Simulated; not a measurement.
# HgSe (F-43m): equation of state

How stiff is HgSe in PBE, and what volume does it want? The cell is scaled to several volumes.

Everything below comes from runs of the program. Logs are shortened: lines on timing, memory, paths and dates and some standing lists are left out, and cuts for length are marked.

**1. The crystal as given**

The structure is cubic, space group F-43m (No. 216). Conventional cell: a = 6.078 Å, b = 6.078 Å, c = 6.078 Å, α = 90.00°, β = 90.00°, γ = 90.00°. Hg (site symmetry -43m) has 4 Se at 2.63 Å as nearest neighbours. Se (site symmetry -43m) is surrounded by 4 Hg at 2.63 Å.

**2. Single point, PBE, 26.38 Å³/atom (volume scaled by 0.94)**

Contents of input.yaml:

```yaml
crystal:
  lattice:
    - [0.0, 2.9769621844, 2.9769621844]
    - [2.9769621844, 0.0, 2.9769621844]
    - [2.9769621844, 2.9769621844, 0.0]
  atoms:
    - { symbol: Hg, position: [0.0, 0.0, 0.0] }
    - { symbol: Se, position: [0.75, 0.75, 0.75] }
hamiltonian:
  xc: pbe
  pseudopotentials: { kind: paw }
kpoints:
  mp_grid: { grid: [8, 8, 8] }
scf:
  occupations: { method: fermi_dirac, width: 0.05 }
output:
  forces: true
  stress: true
  eigenvalues: true
```

Potentials or basis: built-in PAW.

The run is started by

```
$ dft run input.yaml --threads 1 --pin off --max-ram 2560MiB --backend cpu --events-out ev --progress --plain --runs-dir out
```

What it wrote:

```text
Warning: RAYON_NUM_THREADS=1 ignored (pool sized by the plan → 1); use --threads N
Engine: dft, aarch64-unknown-linux-gnu
Pseudopotentials: kind: paw
Pseudopotential: Hg, paw, valence charge 20, recommended cutoff 420 eV (normal), Hg.paw
Pseudopotential: Se, paw, valence charge 16, recommended cutoff 420 eV (normal), Se.paw
Functional definition: PBE
  parameter kappa = 0.804
  parameter beta = 0.06672455060314922
  exchange = pbe_x(kappa = kappa, mu = beta*pi^2/3)
  correlation = pbe_c(beta = beta)
Crystal: 2 atoms, lattice volume = 52.765 Å³
Basis set: ecut = 420 eV, 965 PW (Γ), exchange–correlation on 60×60×60 points (8 copies of the dense FFT grid, shifted against one another)
Bands: 22, of which v1, the nominal top of the filled ones, is band 18 counted from 1 (17 counted from 0)
Symmetry: 24 space group operations
Space group: F-43m (ITA 216), of the structure as read, at distance tolerance 3.8e-5 Å
k-points: 29 of 512 (time reversal used)
Non-local potential: Hg, projectors of the file, l = 0: 3, l = 1: 2, l = 2: 2, l = 3: 1
Non-local potential: Se, projectors of the file, l = 0: 2, l = 1: 2, l = 2: 3, l = 3: 1
PAW form: soft (Blöchl's): semilocal exchange-correlation on the pseudo side does not see the compensation charge
PAW one-centre angular grid: Hg, 590 points (default); XC on 64 Gauss nodes
PAW one-centre angular grid: Se, 590 points (default); XC on 64 Gauss nodes
Initial density: superposition of atomic densities (neutral atoms: chi_scale 0, normalization atom), corrected by the library's trained network
Initial wavefunctions: pseudopotential atomic-orbital guess
Functional: x = pbe(κ = 0.804, μ = 0.2195149727645171), c = pbe(β = 0.06672455060314922)
SCF iter   1: F=—  HF=-19282.742441 eV  |F-HF|=—  |Δ(HF+E_count)|=         —  Δρ=1.16e-3  dr2=1.14e-3  ethr=1.77e-3  ⟨swp⟩=6.0  Hψ=2760  notcnv=0
preconditioner: auto → none  [insulator: Δε(μ)=0.654 eV  Ē_g=11.652 eV  σ=0.050 eV  W_gap=0.73  n_scr=14 (ndim 8)  ℏωp=21.7 eV  f_vac=0.177  D(μ)=0.06/eV (n_scr^D=0)  ε∞_Penn≈4.5]
SCF iter   2: F=—  HF=-19282.743356 eV  |F-HF|=—  |Δ(HF+E_count)|=   9.15e-4  Δρ=4.56e-4  dr2=1.02e-4  ethr=3.18e-6  ⟨swp⟩=2.0  Hψ=1170  notcnv=0
SCF iter   3: F=—  HF=-19282.743413 eV  |F-HF|=—  |Δ(HF+E_count)|=   5.73e-5  Δρ=2.26e-4  dr2=2.38e-5  ethr=2.82e-7  ⟨swp⟩=2.2  Hψ=1082  notcnv=0
SCF iter   4: F=—  HF=-19282.743431 eV  |F-HF|=—  |Δ(HF+E_count)|=   1.84e-5  Δρ=6.84e-5  dr2=1.91e-6  ethr=6.62e-8  ⟨swp⟩=2.0  Hψ=897  notcnv=0
iter 5 did not close the SCF: its close was put off for the readings that it lacked (scf_convergence_deferred on its scf_iter line)
SCF iter   5: F=-19282.743436 eV  HF=-19282.743436 eV  |F-HF|=9.15e-8  |Δ(HF+E_count)|=   4.81e-6  Δρ=9.08e-6  dr2=2.69e-8  ethr=5.31e-9  ⟨swp⟩=2.0  Hψ=901  notcnv=0
SCF iter   6: F=-19282.743436 eV  HF=-19282.743436 eV  |F-HF|=7.15e-9  |Δ(HF+E_count)|=   1.02e-7  Δρ=2.42e-6  dr2=2.16e-9  ethr=7.47e-11  ⟨swp⟩=2.9  Hψ=2321  notcnv=0
SCF 1 converged in 6 iterations: F = -19282.743436 eV  dr2 = 2.16e-9
SCF converged after 6 iterations
Free energy (F): -19282.743436 eV
Harris-Foulkes:  -19282.743436 eV  (|F-HF|=7.15e-9)
Internal energy: -19282.742887 eV  (E = F + TS)
E sigma→0 (E₀):  -19282.743162 eV
Entropy (-TS):   -0.000549 eV (-0.275 meV/atom)
Fermi energy:    10.028662 eV
--- Per-component energies (eV) ---
  E_band       = -840.267309
  E_kinetic    = 724.315501
  E_local      = -5632.294662  (includes V_loc(G=0)·N_el)
  E_nonlocal   = -522.966951
  E_hartree    = 2586.821704
  E_xc         = -325.510126
  E_vxc        = -361.712648  (∫ρ·V_xc dr)
  E_paw        = -11855.426578  (= ΣΔE_a)
  E_vpaw       = -221.253714  (= ΣTr[D̂ρ^β])
  E_aug_tail   = 0.000352  (compensation charges beyond the density's cutoff)
  E_ewald      = -4257.682128
  E_smearing   = -0.000549  (= −TS)
  E_closure    = -0.000000  (closes the sum)
  Σ components = -19282.743436   (vs F -19282.743436, Δ=0.00e0)
--- Forces (eV/Å), atoms counted from 1 ---
  atom   1  Hg    -0.00000000    -0.00000000    -0.00000000
  atom   2  Se     0.00000000    -0.00000000     0.00000000
  max |Σ_I F_I| component: 2.08e-17 eV/Å
--- Stress (GPa, compression-positive) ---
        9.352456      -0.000000      -0.000000
       -0.000000       9.352456       0.000000
       -0.000000       0.000000       9.352456
  P = ⅓ Tr σ = 9.3525 GPa (93.525 kbar)
--- Band table (eV; the first three rows and the last of 29) ---
  k-point 0: bands = ["-104.7569", "-53.2312", "-53.2312", "-53.2312", "-37.7385", "-37.7385", "-37.7385", "-37.7340", "-37.7340", "-3.9731", "2.3954", "2.3954", "2.3954", "3.2557", "3.2557", "9.1247", "9.9797", "9.9797", "9.9797", "15.3866", "15.3866", "15.3866"]
  k-point 1: bands = ["-104.7569", "-53.2313", "-53.2312", "-53.2312", "-37.7385", "-37.7385", "-37.7385", "-37.7340", "-37.7340", "-3.8963", "2.4209", "2.4302", "2.4302", "3.2526", "3.2526", "8.1166", "9.7986", "9.7986", "10.6382", "15.0640", "15.6239", "15.6239"]
  k-point 2: bands = ["-104.7569", "-53.2316", "-53.2313", "-53.2313", "-37.7387", "-37.7385", "-37.7385", "-37.7340", "-37.7340", "-3.7048", "2.5075", "2.5075", "2.5646", "3.2586", "3.2586", "6.5830", "9.3963", "9.3963", "11.0825", "15.3484", "16.0415", "16.0415"]
  k-point 28: bands = ["-104.7569", "-53.2317", "-53.2317", "-53.2315", "-37.7388", "-37.7386", "-37.7385", "-37.7340", "-37.7339", "-3.2322", "2.7139", "2.8567", "3.1342", "3.1928", "3.9920", "4.3063", "6.8719", "7.3010", "13.7943", "15.0643", "16.1192", "17.3791"]
```

Wall time 2.6 s (1 thread of Arm Neoverse V2, shared host); peak memory 0.32 GiB.

What came out:

```yaml
Free_energy: -19282.7434 eV
Pressure: 9.4 GPa
Band_gap_on_the_k_mesh: none (metal or under the smearing width)
```

**3. Single point, PBE, 26.94 Å³/atom (volume scaled by 0.96)**

input.yaml, as its differences from that of step 2:

```diff
@@ -2,5 +2,5 @@
   lattice:
-    - [0.0, 2.9769621844, 2.9769621844]
-    - [2.9769621844, 0.0, 2.9769621844]
-    - [2.9769621844, 2.9769621844, 0.0]
+    - [0.0, 2.9979273976, 2.9979273976]
+    - [2.9979273976, 0.0, 2.9979273976]
+    - [2.9979273976, 2.9979273976, 0.0]
   atoms:
```

Potentials or basis: built-in PAW.

The run is started by

```
$ dft run input.yaml --threads 1 --pin off --max-ram 2560MiB --backend cpu --events-out ev --progress --plain --runs-dir out
```

Wall time 2.6 s (1 thread of Arm Neoverse V2, shared host); peak memory 0.33 GiB.

Results (log left out):

- Free energy: -19282.8028 eV
- Pressure: 7.6 GPa
- Band gap on the k mesh: none (metal or under the smearing width)

**4. Single point, PBE, 27.51 Å³/atom (volume scaled by 0.98)**

input.yaml, as its differences from that of step 3:

```diff
@@ -2,5 +2,5 @@
   lattice:
-    - [0.0, 2.9979273976, 2.9979273976]
-    - [2.9979273976, 0.0, 2.9979273976]
-    - [2.9979273976, 2.9979273976, 0.0]
+    - [0.0, 3.0186034123, 3.0186034123]
+    - [3.0186034123, 0.0, 3.0186034123]
+    - [3.0186034123, 3.0186034123, 0.0]
   atoms:
```

The run is started by

```
$ dft run input.yaml --threads 1 --pin off --max-ram 2560MiB --backend cpu --events-out ev --progress --plain --runs-dir out
```

It took 2.6 s on 1 thread of Arm Neoverse V2, shared host; peak memory 0.33 GiB.

Results (log left out):

* Free energy: -19282.8508 eV
* Pressure: 6.1 GPa
* Band gap on the k mesh: none (metal or under the smearing width)

**5. Single point, PBE, 28.07 Å³/atom**

input.yaml, as its differences from that of step 4:

```diff
@@ -2,5 +2,5 @@
   lattice:
-    - [0.0, 3.0186034123, 3.0186034123]
-    - [3.0186034123, 0.0, 3.0186034123]
-    - [3.0186034123, 3.0186034123, 0.0]
+    - [0.0, 3.039, 3.039]
+    - [3.039, 0.0, 3.039]
+    - [3.039, 3.039, 0.0]
   atoms:
```

The run is started by

```
$ dft run input.yaml --threads 1 --pin off --max-ram 2560MiB --backend cpu --events-out ev --progress --plain --runs-dir out
```

It took 2.6 s on 1 thread of Arm Neoverse V2, shared host; peak memory 0.33 GiB.

It converged, with:

| Quantity | Value |
| --- | --- |
| Free energy | -19282.8886 eV |
| Pressure | 4.7 GPa |
| Band gap on the k mesh | none (metal or under the smearing width) |

**6. Single point, PBE, 28.63 Å³/atom (volume scaled by 1.02)**

input.yaml, as its differences from that of step 5:

```diff
@@ -2,5 +2,5 @@
   lattice:
-    - [0.0, 3.039, 3.039]
-    - [3.039, 0.0, 3.039]
-    - [3.039, 3.039, 0.0]
+    - [0.0, 3.0591264144, 3.0591264144]
+    - [3.0591264144, 0.0, 3.0591264144]
+    - [3.0591264144, 3.0591264144, 0.0]
   atoms:
```

Potentials or basis: built-in PAW.

The run is started by

```
$ dft run input.yaml --threads 1 --pin off --max-ram 2560MiB --backend cpu --events-out ev --progress --plain --runs-dir out
```

It took 2.6 s on 1 thread of Arm Neoverse V2, shared host; peak memory 0.33 GiB.

It converged, with:

```
Free energy            : -19282.9173 eV
Pressure               : 3.5 GPa
Band gap on the k mesh : none (metal or under the smearing width)
```

**7. Single point, PBE, 29.19 Å³/atom (volume scaled by 1.04)**

input.yaml, as its differences from that of step 6:

```diff
@@ -2,5 +2,5 @@
   lattice:
-    - [0.0, 3.0591264144, 3.0591264144]
-    - [3.0591264144, 0.0, 3.0591264144]
-    - [3.0591264144, 3.0591264144, 0.0]
+    - [0.0, 3.0789914282, 3.0789914282]
+    - [3.0789914282, 0.0, 3.0789914282]
+    - [3.0789914282, 3.0789914282, 0.0]
   atoms:
@@ -19 +19,5 @@
   eigenvalues: true
+  write_density: true
+  write_potential: true
+  elf: true
+  volumetric_format: npy
```

The run is started by

```
$ dft run input.yaml --threads 1 --pin off --max-ram 2560MiB --backend cpu --events-out ev --progress --plain --runs-dir out
```

It took 3.9 s on 1 thread of Arm Neoverse V2, shared host; peak memory 0.33 GiB.

The run converged. Its results:

- Free energy: -19282.9378 eV
- Pressure: 2.4 GPa
- Band gap on the k mesh: none (metal or under the smearing width)

**8. Single point, PBE, 29.75 Å³/atom (volume scaled by 1.06)**

Contents of input.yaml:

```yaml
crystal:
  lattice:
    - [0.0, 3.0986033673, 3.0986033673]
    - [3.0986033673, 0.0, 3.0986033673]
    - [3.0986033673, 3.0986033673, 0.0]
  atoms:
    - { symbol: Hg, position: [0.0, 0.0, 0.0] }
    - { symbol: Se, position: [0.75, 0.75, 0.75] }
hamiltonian:
  xc: pbe
  pseudopotentials: { kind: paw }
kpoints:
  mp_grid: { grid: [8, 8, 8] }
scf:
  occupations: { method: fermi_dirac, width: 0.05 }
output:
  forces: true
  stress: true
  eigenvalues: true
```

The run is started by

```
$ dft run input.yaml --threads 1 --pin off --max-ram 2560MiB --backend cpu --events-out ev --progress --plain --runs-dir out
```

Run time: 2.7 s. Hardware: 1 thread of Arm Neoverse V2, shared host; peak memory 0.33 GiB.

Results (log left out):

```yaml
Free_energy: -19282.9510 eV
Pressure: 1.4 GPa
Band_gap_on_the_k_mesh: none (metal or under the smearing width)
```

**9. Equation of state, PBE**

Potentials or basis: built-in PAW.

No new run: the results of the series are fitted here.

Results:

```yaml
Equilibrium_volume: "30.67 Å³/atom (rough: see the caveat)"
Bulk_modulus: 43 GPa (rough)
```

Energy against volume, from the lowest point:
| volume (Å³/atom) | energy (meV/atom) |
| --- | --- |
| 26.383 | 103.78 |
| 26.944 | 74.07 |
| 27.505 | 50.09 |
| 28.067 | 31.18 |
| 28.628 | 16.85 |
| 29.189 | 6.60 |
| 29.751 | 0.00 |

Caveat: the minimum lies near or beyond the end of the volumes run. Spin-orbit coupling is left out, which matters for the levels of Hg.
